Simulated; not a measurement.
**Run times of several calculations on BAs with yttrium replacing B**

BAs with yttrium replacing B, neutral cell. Cell: 54 atoms, space group F-43m, a = 10.134 Å, b = 10.134 Å, c = 10.134 Å, α = 60.00°, β = 60.00°, γ = 60.00°.

All runs are DFT with the program on 4 threads of Arm Neoverse V1 (aarch64; 8 cores open to the job, memory cap 8.0 GiB, no GPU), a shared host.

**Question.** Rank the runs by wall time, shortest first.
A. single point at relaxed positions, r2SCAN, 500 eV, 2×2×2 k-points, smearing 0.01 eV
B. single point, PBE, 420 eV, 2×2×2 k-points, smearing 0.01 eV
C. relaxation of the ions, PBE, 420 eV, 2×2×2 k-points, smearing 0.01 eV

**Answer.** B (33 s, 3.2 GiB), A (63 s, 5.2 GiB), C (1.8 min, 3.6 GiB).
